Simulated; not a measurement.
# Which way does GaS + CdSe ⇌ GaSe + CdS run?

Plane-wave DFT with scalar-relativistic PAW potentials, cutoff 420 eV, Γ-centred meshes chosen by cell and gap, Gaussian smearing with energies taken to zero width. Every cell was relaxed (cell and atoms) in a run of its own, within the symmetry of its start. Functional: PBE.

Total energies hold large constants for each element; a whole number of eV per atom of each element is taken off below, which cancels in a balanced reaction.

```csv
compound,lowest structure computed,structures tried,V (Å³/atom),gap on mesh (eV),"E (eV per formula unit, common shift removed)"
GaS,P6_3/mmc,3,25.36,2.03,-1.4005
CdSe,F-43m,5,29.75,0.49,-1.7968
GaSe,R3m,6,28.70,1.34,-1.2886
CdS,P6_3mc,8,26.05,1.11,-1.8301
```

Task: Work out the reaction energy at 0 K.

Result: ΔE = E(GaSe) + E(CdS) − E(GaS) − E(CdSe) = 0.079 eV, or 7.6 kJ per mole of reaction (19.6 meV/atom). The left side is lower: Ga takes S and Cd takes Se. All four are computed as solids; where they are solids at ordinary conditions entropy changes little. A lower structure that wasn't tried would shift the value, and mixed crystals may lie lower than either side. This functional puts CdSe lowest in F-43m, which isn't its usual phase at room temperature.

Each cell of GaS, GaSe holds layers, and where no dispersion correction was added their binding is poorly described.

Run times: 4 timed runs behind this (PBE cell relaxation; inputs of 2 to 8 atoms) took 4 s to 7 min of wall time each, on 1 to 4 threads of various AMD EPYC, Arm Neoverse and Intel Xeon processors. Launch command of the longest: `dft run input.yaml --threads 1 --pin off --max-ram 2560MiB --backend cpu --events-out ev --progress --plain --runs-dir out`. The hosts were shared, and the program was a development build.
